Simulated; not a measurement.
# Br in place of Cl: RbCl and RbBr

These are results of DFT PBE, scalar-relativistic, plane waves, PAW, not measurements. All cells share a 420 eV cutoff and Γ-centred k meshes spaced at most about 0.3 Å⁻¹ (2π included). No spin polarisation.

Formation energies are uncorrected and refer to the elements' standard structures at the same level (Cl₂ as a molecule). The references include crystalline Br.

RbCl in the rock salt type (Fm-3m (No. 225); COD) has a = 6.698 Å, 37.57 Å³/atom, shortest distance 3.35 Å (Rb–Cl), formation energy -1.986 eV/atom, a gap of 4.84 eV on its mesh:

```yaml
crystal:
  lattice:
    - [0.00000, 3.34913, 3.34913]
    - [3.34913, 0.00000, 3.34913]
    - [3.34913, 3.34913, 0.00000]
  atoms:
    - { symbol: Rb, position: [0.00000, 0.00000, 0.00000] }
    - { symbol: Cl, position: [0.50000, 0.50000, 0.50000] }
```

Problem. The element Br takes the place of Cl, and the cell is relaxed in the same type. What changes?

Solution. RbBr (COD) has a = 7.017 Å, 43.19 Å³/atom, shortest distance 3.51 Å (Rb–Br), formation energy -1.770 eV/atom, a gap of 4.19 eV on its mesh. The volume per atom changes by +15.0 % and the formation energy by +0.216 eV/atom (from unrounded values). The gap narrows by 0.65 eV. The covalent radius goes from 1.02 Å (Cl) to 1.20 Å (Br), a change of +0.18 Å, and the nearest contact of that site goes from 3.35 Å (Cl–Rb) to 3.51 Å (Br–Rb); the electronegativity goes from 3.16 to 2.96.

```
Rb Br
1.0
     0.00000    3.50868    3.50868
     3.50868    0.00000    3.50868
     3.50868    3.50868    0.00000
Rb Br
1 1
Direct
  0.00000 0.00000 0.00000
  0.50000 0.50000 0.50000
```

Kohn–Sham gaps at this level usually fall short of measured ones. The reference form of Br is held partly by dispersion forces, which this level lacks. A negative formation energy doesn't yet make a cell stable against other compositions.
